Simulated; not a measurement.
Predict the output of the script below (Python API).

`run_edit.py`:
```python
import dft

XC = "pbesol"
DISPERSION = "D3(BJ)"
CUTOFF = 630
KGRID = (4, 4, 4)
OCCUPATIONS = "methfessel_paxton"

lattice = dft.Lattice.of(
    [2.70469, 1.56155, 5.03129],
    [-2.70469, 1.56155, 5.03129],
    [0.0, -3.1231, 5.03129],
)
sites = [
    ("Mg", [0.16709, 0.16709, 0.16709]),
    ("Mg", [0.83291, 0.83291, 0.83291]),
    ("Cd", [0.66669, 0.0, 0.33331]),
    ("Cd", [0.0, 0.33331, 0.66669]),
    ("Cd", [0.5, 0.5, 0.5]),
    ("Cd", [0.33331, 0.66669, 0.0]),
]
cell = dft.Crystal(lattice=lattice)
for symbol, position in sites:
    cell = cell.atom(symbol, position)

model = (
    cell.calculation()
    .functional(XC, dispersion=DISPERSION)
    .basis(CUTOFF, xc_grid=2)
    .kpoints(*KGRID, shift=0.5)
    .occupations(OCCUPATIONS, width=100 * dft.meV)
    .band_table()
)
typed = model.input()
rows = []
for value in [2, 5, 10]:
    edited = typed.set(dft.key.scf.mixing.ndim, value)
    data = dft.Session.from_dict(edited).plan().execute().report
    rows.append((value, data["free_energy_ev"], data["n_iterations"], len(data["eigenvalues_ev"][0]) if "eigenvalues_ev" in data else 0))
print("       history            F eV      iterations    bands listed")
for row in rows:
    print(f"{str(row[0]):>14s}  {row[1]:14.5f}  {row[2]:14d}  {row[3]:14d}")
```

`python run_edit.py` gives:
```text
       history            F eV      iterations    bands listed
             2    -36563.09539               7              59
             5    -36563.09539               6              59
            10    -36563.09539               6              59
```

What to keep in mind:
- The settings weren't tested for convergence.
- Dispersion corrections can be off by several per cent in the lattices of metals, and by several GPa in the pressure at a fixed cell.
- The mesh is modest for a metal, so energies can be off by several to tens of meV an atom and pressures by half a GPa or more; differences at equal mesh fare better.
- The structure comes from a database of computed cells and needn't be a stable or known phase.
- The whole script took 29 s on 1 thread of Arm Neoverse V2, with other jobs on the host, peak memory 0.51 GiB.
